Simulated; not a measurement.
Input and command of a calculation (plane waves; scalar-relativistic PAW potentials unless the input names others):

```yaml
crystal:
  lattice:
    - [1.7834, -1.7834, 0.0]
    - [1.7834, 0.0, -1.7834]
    - [7.4222751346, 7.4222751346, 7.4222751346]
  atoms:
    - { symbol: C, position: [0.6666666667, 0.6666666667, 0.2603318279] }
    - { symbol: C, position: [0.0, 0.0, 0.1001473411] }
    - { symbol: C, position: [0.3333333333, 0.3333333333, 0.4205163148] }
    - { symbol: C, position: [0.6666666667, 0.6666666667, 0.7408852884] }
    - { symbol: C, position: [1.0, 1.0, 0.5807008016] }
    - { symbol: C, position: [0.3333333333, 0.3333333333, 0.9010697752] }
    - { symbol: C, position: [0.6666666667, 0.6666666667, 0.3804701931] }
    - { symbol: C, position: [1.0, 1.0, 0.2202857062] }
    - { symbol: C, position: [0.3333333333, 0.3333333333, 0.5406546799] }
    - { symbol: C, position: [0.6666666667, 0.6666666667, 0.8610236535] }
    - { symbol: C, position: [0.0, 0.0, 0.7008391667] }
    - { symbol: C, position: [0.3333333333, 0.3333333333, 0.0601012194] }
basis:
  ecutwfc: 420
kpoints:
  mp_grid: { grid: [10, 10, 2] }
hamiltonian:
  xc: lda
scf:
  occupations: { method: gaussian, width: 0.05 }
  max_iter: 2
output:
  forces: true
  eigenvalues: true
  stress: true
```

```bash
dft run input.yaml --threads 2 --pin off --max-ram 5120MiB --backend cpu --events-out ev --progress --plain --runs-dir out
```

Abridged log:
```
Basis set: ecut = 420 eV, 1381 PW (Γ)
Bands: 36, of which v1, the nominal top of the filled ones, is band 24 counted from 1 (23 counted from 0)
Symmetry: 12 space group operations
k-points: 28 of 200
SCF iter   1: F=—  HF=-2914.340036 eV  |F-HF|=—  |Δ(HF+E_count)|=         —  Δρ=7.98e-3  dr2=4.77e-2  ethr=1.77e-3  ⟨swp⟩=8.6  Hψ=10533  notcnv=0
SCF iter   2: F=—  HF=-2914.330063 eV  |F-HF|=—  |Δ(HF+E_count)|=   9.97e-3  Δρ=3.54e-3  dr2=5.83e-3  ethr=9.94e-5  ⟨swp⟩=7.3  Hψ=6310  notcnv=0
```

Question: Find the fault.

Answer: The fault is too few SCF iterations (scf.max_iter: not typed → 2, the first being the value of the sound run). Setting it back cures it. The log, from which this was withheld above, says: «Error: did not converge after 2 iterations: dr2 = 5.83e-3 (threshold 1.00e-7), under the density mixer `msr1`, which `scf.mixing.algorithm: auto` chose by the deck's other keys (type `scf.mixing.algorithm: msr1` to keep it); raise `scf.max_iter`, which need not help a stalled SCF, or adjust the mixing (`scf.mixing`) or, under a smearing, its width (`scf.occupations.width` …» The run stopped without converging. A reference run from the same start on usual settings converged with pressure -19.93 GPa, largest force 2.171 eV/Å, gap on the mesh 2.96 eV.

It took 2 s on 2 threads of Arm Neoverse V1, on a shared host, peak memory 0.3 GiB.